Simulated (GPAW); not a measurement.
The system is SnS2 (Berndtite-2T).

```xyz
3
Lattice="3.6390 0.0000 0.0000 -1.8195 3.1515 0.0000 0.0000 0.0000 5.8680" Properties=species:S:1:pos:R:3 pbc="T T T"
Sn    0.0000    0.0000    0.0000
S     1.8195    1.0505    4.4010
S     0.0000    2.1010    1.4670
```

```yaml
Program: GPAW 26.7.0
Task: relaxation of cell and atoms
Functional: PBE
Dispersion: D4
Potentials_or_basis: GPAW PAW data sets (gpaw-data 1.2.1)
Cutoff: 600 eV
Basis: pw
k_mesh: 6 × 6 × 3
Occupations: fermi-dirac, width 0.05 eV
Spin: no spin polarisation
```

At the start: pressure 1.5 GPa; volume 22.43 Å³/atom.

Task: How do energy, volume and symmetry change on relaxing?

Result: Over 13 steps the energy falls by 2.4 meV/atom and the volume is 22.57 Å³/atom (+0.6 %); space group P-3m1 (No. 164, to 0.05 Å).

Step by step:
| step | energy change (eV) | largest force (eV/Å) | pressure (GPa) | volume (Å³) |
| --- | --- | --- | --- | --- |
| 1 | 0.0000 | 0.2084 | 1.50 | 67.30 |
| 2 | -0.0028 | 0.1451 | 1.10 | 67.50 |
| 3 | -0.0062 | 0.0152 | 0.08 | 68.05 |
| 4 | -0.0063 | 0.0184 | 0.03 | 68.09 |
| 5 | -0.0068 | 0.0125 | -0.15 | 68.24 |
| 6 | -0.0069 | 0.0033 | -0.13 | 68.25 |
| 7 | -0.0069 | 0.0152 | -0.08 | 68.22 |
| 8 | -0.0068 | 0.0213 | -0.04 | 68.19 |
| 9 | -0.0069 | 0.0311 | 0.03 | 68.08 |
| 10 | -0.0069 | 0.0344 | 0.08 | 67.94 |
| 11 | -0.0069 | 0.0255 | 0.10 | 67.75 |
| 12 | -0.0070 | 0.0100 | 0.05 | 67.69 |
| 13 | -0.0071 | 0.0010 | 0.01 | 67.71 |

Final structure:
```yaml
crystal:
  lattice:
    - [3.66468, -0.00001, 0.00000]
    - [-1.83235, 3.17371, 0.00000]
    - [0.00000, 0.00000, 5.82171]
  atoms:
    - { symbol: Sn, position: [0.00000, 0.00000, 0.00000] }
    - { symbol: S, position: [0.66667, 0.33333, 0.74660] }
    - { symbol: S, position: [0.33333, 0.66667, 0.25340] }
```

Caveat: the real-space grid changes only in steps as the cell moves.

The PBE+D4 cell relaxation behind this (3 atoms in its input) took 3.9 min of wall time on one thread of Arm Neoverse V2. The host was shared with other jobs.
